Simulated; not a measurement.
**Energy, volume and coordination in InGaAs₂**

Theory: DFT PBE, scalar-relativistic, plane waves, PAW. All cells share a 420 eV cutoff and Γ-centred k meshes spaced at most about 0.3 Å⁻¹ (about 0.25 or finer for metals, 2π included). No spin polarisation.

These are static total energies at zero pressure. Rows are sorted by volume; energies count from the lowest form computed. Coordination counts As atoms around Ga and In (those within 1.25 times the shortest such distance or 1.15 times the sum of covalent radii, 1.27 where that leaves under three; a plus sign parts nearer from farther groups; the shortest distance is added where it exceeds 1.18 times the sum of covalent radii).

| row | form | source | atoms | coordination | V (Å³/atom) | gap on mesh (eV) | ΔE (meV/atom) |
| --- | --- | --- | --- | --- | --- | --- | --- |
| 1 | P4/mmm | invented | 4 | In 8, Ga 4 | 21.7 | 0 | 408 |
| 2 | P4/mmm | invented | 4 | In 4, Ga 4 | 22.3 | 0 | ? |
| 3 | P-4m2 | Materials Project | 4 | In 4, Ga 4 | 26.6 | 0 | 0 |
| 4 | R3m | Materials Project | 4 | In 4, Ga 4 | 26.7 | 0 | 9 |
| 5 | P3m1 | invented | 4 | In 1+1, Ga 3 | 26.7 | 0 | 534 |
| 6 | P6mm | invented | 4 | In 6 from 3.2 Å, Ga 6 from 3.0 Å | 27.9 | 0 | 560 |

The cell of row 2:

Space group P4/mmm (No. 123). a = 5.634 Å, b = 5.634 Å, c = 2.807 Å, α = 90.00°, β = 90.00°, γ = 90.00°
```
atom  site  symmetry       x       y       z
  In    1d     4/mmm  0.5000  0.5000  0.5000
  Ga    1b     4/mmm  0.0000  0.0000  0.5000
  As    2e      mmm.  0.5000  0.0000  0.5000
```

Question: Estimate the missing energy, and say where the row ranks.

Answer: 0.38 eV/atom, which puts it above row 4 and below row 1. Counting As atoms around Ga and In, row 2 and the lowest form (row 3) both have In 4, Ga 4.

Materials Project cells can be hypothetical, and an observed structure of this formula, if there is one, may be missing.

The k mesh leaves some 4 meV/atom of noise in the energy of each metallic cell. The zero gap of P-4m2, R3m may come from the functional, which often closes small gaps. Cells relaxed within their symmetry can be saddle points. Some types were kept out of the candidates beforehand, so the set may lack a known form.

Equal counts of As neighbours hide very different bonding. In row 2 each In and Ga lies at the centre of a flat square of As, and the atoms together nearly form a simple cubic lattice. Like atoms therefore stack along c at 2.807 Å, giving In–In, Ga–Ga and As–As contacts about as short as the metal–As ones. Rows 3 and 4 are probably ordered variants of zinc blende, where four tetrahedral sp³ bonds per atom hold the octet's electrons in bonding states and all nearest neighbours are unlike. Losing that arrangement plausibly accounts for most of the 0.38 eV/atom, while the small step between rows 3 and 4 would reflect how each ordering accommodates unequal Ga–As and In–As bond lengths.

Volume alone doesn't set the energy: row 5 matches row 4 in volume yet lies far above it. The compactness of row 2 would lower its enthalpy relative to row 3 under compression, but the static energies alone don't establish a transition, and row 1 is denser still.
